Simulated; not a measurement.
Crystal: SrCo2As2.

```xyz
5
Lattice="-1.9908 1.9908 5.7244 1.9908 -1.9908 5.7244 1.9908 1.9908 -5.7244" Properties=species:S:1:pos:R:3 pbc="T T T"
Sr    0.0000    0.0000    0.0000
As    0.0000    0.0000    7.4262
As    0.0000    0.0000    4.0226
Co    1.9908    0.0000    2.8622
Co    0.0000    1.9908    2.8622
```

The cell is a database's computed one.

Base run:

- Program: an electronic-structure code
- Functional: PBEsol
- Potentials or basis: built-in PAW
- Cutoff: 420 eV (not typed: the program's choice for these potentials)
- k mesh: 8 × 8 × 8
- Occupations: fermi-dirac, width 0.05 eV
- Spin: collinear spin, ferromagnetic start
- Starting moments: [0.0, 0.0, 0.0, 2.0, 2.0] μB
- Fixed moment: 4 μB

Its results: pressure 1.9 GPa; site moments Sr +0.11; As +0.10; Co +1.52 μB; largest force 0.958 eV/Å.

Q: The run is repeated on the same cell with these changes: fixed moment from 4 μB to 3 μB; moments at the start from [0.0, 0.0, 0.0, 2.0, 2.0] to [0.0, 0.0, 0.0, 1.5, 1.5]. What comes out?

A: Pressure -0.4 GPa; site moments Sr +0.08; As +0.06; Co +1.20 μB; largest force 0.517 eV/Å.

Caveats: the total moment is fixed, so each spin has its own Fermi level; the PAW data sets come from PBE, with cores solved anew for the run's functional, which leaves a small shift of forces and pressure; the thresholds are loose for stress.

Run times: of two timed runs behind this (PBEsol single point; inputs of 5 atoms), the shorter took 18 s of wall time and the longer 23 s, on 2 threads of Intel Xeon Platinum 8259CL (Skylake/Cascade Lake). Launch command: `dft run input.yaml --threads 2 --pin off --max-ram 5632MiB --backend cpu --events-out ev --progress --plain --runs-dir out`. The hosts were shared, so the times are rough. The program was a development build.
